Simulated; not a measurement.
Fe4N: which magnetic state is lowest?

Computed with DFT PBE, scalar-relativistic, plane waves, PAW.

```yaml
crystal:
  lattice:
    - [3.67367, 0.00000, 0.00000]
    - [0.00000, 3.67367, 0.00000]
    - [0.00000, 0.00000, 3.67367]
  atoms:
    - { symbol: Fe, position: [0.00000, 0.50000, 0.50000] }
    - { symbol: Fe, position: [0.50000, 0.50000, 0.00000] }
    - { symbol: Fe, position: [0.50000, 0.00000, 0.50000] }
    - { symbol: Fe, position: [0.00000, 0.00000, 0.00000] }
    - { symbol: N, position: [0.50000, 0.50000, 0.50000] }
```

```
plane-wave cutoff                               : 420 eV
Γ-centred k-mesh                                : 10×10×10
occupation rule                                 : Gaussian smearing, 0.1 eV
list of starting moments (μB, in atom order)    : 4 4 4 4 0
check for lower electronic states after the SCF : off
```

Each order was relaxed in cell and atoms. Site moments are spin moments in atom-centred spheres that scale with the neighbour distance. The states are those that the runs reached from these starts; a lower one can exist. No antiferromagnetic start is among these.

Problem. Starts tried: no spin; ferromagnetic. Which state comes out lowest, and what are the moments?

Solution. The lowest state is ferromagnetic, reached from the start “ferromagnetic”, with site moments (μB) Fe +2.15 (×3), Fe +2.99.

```
        start ends energy above lowest (meV/atom) site moments (μB) gap on mesh (eV) volume (Å³/atom)
      no spin non-magnetic                             260           none over 0.05             metal              9.84
ferromagnetic ferromagnetic                            0.00  Fe +2.15 (×3), Fe +2.99             metal             10.85
```

Cost: 2 runs of about 3.5 core-minutes in all, on AMD EPYC 7R43 (Zen 3) (shared hosts).